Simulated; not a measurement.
## GaN: Be on a Ga site

Level of theory: PBE, collinear spin where a state has unpaired electrons to hold, scalar-relativistic; plane waves to 420 eV (PAW set soft_2), k-mesh 2×2×2 shifted by half a step.

The relaxed host crystal (Kohn–Sham gap 1.71 eV over the whole zone):

```
Ga N
1.0
     3.21836    0.00000    0.00000
    -1.60918    2.78718    0.00000
     0.00000    0.00000    5.24311
Ga N
2 2
Direct
  0.66667 0.33333 0.49913
  0.33333 0.66667 0.99913
  0.66667 0.33333 0.87587
  0.33333 0.66667 0.37587
```

Supercell of 36 atoms, rows of the matrix [[2,1,1],[-1,1,1],[-1,-2,1]] times the cell vectors; Be on a Ga site at (0.667, 0.333, 0.499) in fractions of the cell above. Atoms are relaxed at the host's cell; charged cells sit in a uniform background.

Problem. How does the lattice relax around the defect, and where do the electrons go?

Solution. Distances from the Be atom (Å), by shell of the perfect crystal:

| shell | perfect crystal | charge 0 | charge -1 |
| --- | --- | --- | --- |
| 4 N | 1.97 | 1.85 (1.82 to 1.85) | 1.85 |
| 12 Ga | 3.22 | 3.17 (3.14 to 3.18) | 3.17 (3.15 to 3.18) |
| 1 N | 3.27 | 3.30 | 3.29 |

```
charge  moment of the cell (μB)  moment on Be (μB)  gap of the cell on the mesh (eV)                                carriers
     0                     0.00               0.00                              0.00  in a band of the host or near its edge
    -1                     0.00               0.00                              3.05                       none in the bands
```

On this mesh the host's own supercell has a gap of 3.09 eV.

Problem. What do these numbers say about the valence and the carriers?

Solution. At charge 0 a carrier lies in a band of the host or at its edge (levels aligned by the semicore states), so it isn't shown to be bound to the defect (semilocal functionals spread carriers too far and can miss a bound one), and no level is taken from that state.

No formation energy is given, since the neutral cell holds a carrier in a band.

Relaxed cell at charge -1:

```
GaN Be_Ga charge -1
1.0
     4.8275    2.7872    5.2431
    -4.8275    2.7872    5.2431
     0.0000   -5.5744    5.2431
Be Ga N
1 17 18
Direct
  0.3893 0.3893 0.7226
  0.3877 0.7173 0.3929
  0.7173 0.0596 0.7210
  0.3877 0.0596 0.0506
  0.7173 0.3877 0.3929
  0.0596 0.7173 0.7210
  0.7215 0.7215 0.0548
  0.0553 0.0553 0.3887
  0.0596 0.3877 0.0506
  0.4438 0.7703 0.7771
  0.4448 0.1156 0.4489
  0.7703 0.4438 0.7771
  0.4438 0.4438 0.1036
  0.7774 0.7774 0.4450
  0.1156 0.1156 0.7781
  0.7774 0.1116 0.1107
  0.1156 0.4448 0.4489
  0.1116 0.7774 0.1107
  0.5062 0.5062 0.8395
  0.5141 0.8489 0.5139
  0.8489 0.1806 0.8474
  0.5141 0.1806 0.1822
  0.8489 0.5141 0.5139
  0.1806 0.8489 0.8474
  0.8474 0.8474 0.1808
  0.1801 0.1801 0.5134
  0.1806 0.5141 0.1822
  0.2461 0.5594 0.5794
  0.2372 0.9029 0.2363
  0.5594 0.2461 0.5794
  0.2461 0.2461 0.8927
  0.5690 0.5690 0.2346
  0.9029 0.9029 0.5706
  0.5690 0.9012 0.9023
  0.9029 0.2372 0.2363
  0.9012 0.5690 0.9023
```

Caveats: at charge 0: bands were filled unevenly over the k points at some point of the run, net starting moment lost, the odd electron ends without a moment, so a state with one unpaired electron may lie lower; semilocal functionals make gaps too small, which shifts levels too; small supercell, so energies and levels can be off by tenths of an eV; the atoms kept the symmetry of the start, so a distorted state could lie lower.

Run times: 6 of the runs behind this needed 2.6 to 47 s of wall time each (median 12 s), on 8 threads of Arm Neoverse V1. Of these: PBE single point (36 atoms), 4.3 s; PBE cell relaxation (4 atoms), 7.1 s; PBE phonon run, 20 s; PBE relaxation (2 runs, 36 atoms), 18 to 47 s each. Launch command: `dft run input.yaml --threads 8 --pin off --max-ram 16384MiB --backend cpu --events-out ev --progress --plain --runs-dir out`. The times give a sense of scale, and aren't a controlled comparison. The machines were shared, and the program was a development build.
